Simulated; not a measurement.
A first try at a conversion between chain and input file of GdSn3, space group Pm-3m, using the program's Python interface.

The script, `convert_gdsn3.py`:
```python
'''Chain to YAML and back, for GdSn3.'''

from pathlib import Path

import dft as az

lattice = az.Lattice.of(
    [4.67, 0.0, 0.0],
    [0.0, 4.67, 0.0],
    [0.0, 0.0, 4.67],
)
sites = [
    ('Gd', [0.0, 0.0, 0.0]),
    ('Sn', [0.0, 0.5, 0.5]),
    ('Sn', [0.5, 0.0, 0.5]),
    ('Sn', [0.5, 0.5, 0.0]),
]
cell = az.Crystal(lattice=lattice)
for symbol, position in sites:
    cell = cell.atom(symbol, position)
cell = cell.moments(Gd=4.9)

job = (
    cell.calculation()
    .functional('PBEsol')
    .basis(40 * az.bohr)
    .kpoints(mesh=(5, 5, 5), center='gamma')
    .occupations('fermi_dirac', width=0.15)
    .spin(az.SpinTreatment.COLLINEAR)
    .phonons('fd', supercell=2, temperatures=(0, 800, 100))
)
Path('written.yaml').write_text(job.to_yaml())
back = az.Calculation.from_yaml('written.yaml')
print(back.to_python())
print('same input:', back.to_yaml() == job.to_yaml())
```

Running `python convert_gdsn3.py` prints:
```text
Traceback (most recent call last):
  File "convert_gdsn3.py", line 26, in <module>
    .basis(40 * az.bohr)
     ~~~~~^^^^^^^^^^^^^^
  ...
dft.errors.InputError: .basis: cutoff is an energy (a number in eV, or e.g. 30 * az.Ry), got a length: Length(angstrom=21.167088436119997)
```
(Library frames cut from the traceback.)

What is wrong, and how is it mended?

The fault: the cutoff is given as a length, not an energy. Mended:

```diff
--- before
+++ after
@@ -25,3 +25,3 @@
     .functional('PBEsol')
-    .basis(40 * az.bohr)
+    .basis(420)
     .kpoints(mesh=(5, 5, 5), center='gamma')
```

The mended script runs so:

```console
$ python convert_gdsn3.py
(
    az.Lattice.of(((4.67, 0.0, 0.0), (0.0, 4.67, 0.0), (0.0, 0.0, 4.67)))
    .atom("Gd", (0.0, 0.0, 0.0))
    .atom("Sn", (0.0, 0.5, 0.5))
    .atom("Sn", (0.5, 0.0, 0.5))
    .atom("Sn", (0.5, 0.5, 0.0))
    .moments({"Gd": 4.9})
    .calculation()
    .basis(cutoff=420.0)
    .kpoints(5, 5, 5, shift=(0.0, 0.0, 0.0))
    .functional("pbesol")
    .spin("collinear")
    .occupations(method="fermi_dirac", width=0.15)
    .phonons(method="fd", supercell=(2, 2, 2), temperatures=(0.0, 800.0, 100.0))
)

same input: True
```

It writes `written.yaml`:
```yaml
crystal:
  lattice:
    - [4.67, 0.0, 0.0]
    - [0.0, 4.67, 0.0]
    - [0.0, 0.0, 4.67]
  atoms:
    - { symbol: Gd, position: [0.0, 0.0, 0.0] }
    - { symbol: Sn, position: [0.0, 0.5, 0.5] }
    - { symbol: Sn, position: [0.5, 0.0, 0.5] }
    - { symbol: Sn, position: [0.5, 0.5, 0.0] }
basis:
  ecutwfc: 420.0
kpoints:
  mp_grid:
    grid: [5, 5, 5]
    shift: [0.0, 0.0, 0.0]
hamiltonian:
  xc: pbesol
magnetization:
  spin_polarized: true
  per_species:
    Gd: 4.9
scf:
  occupations:
    method: fermi_dirac
    width: 0.15
phonons:
  method: fd
  supercell: [2, 2, 2]
  temperatures:
    t_min: 0.0
    t_max: 800.0
    t_step: 100.0
```

The input is only written out: it wasn't run, and its settings aren't tested.
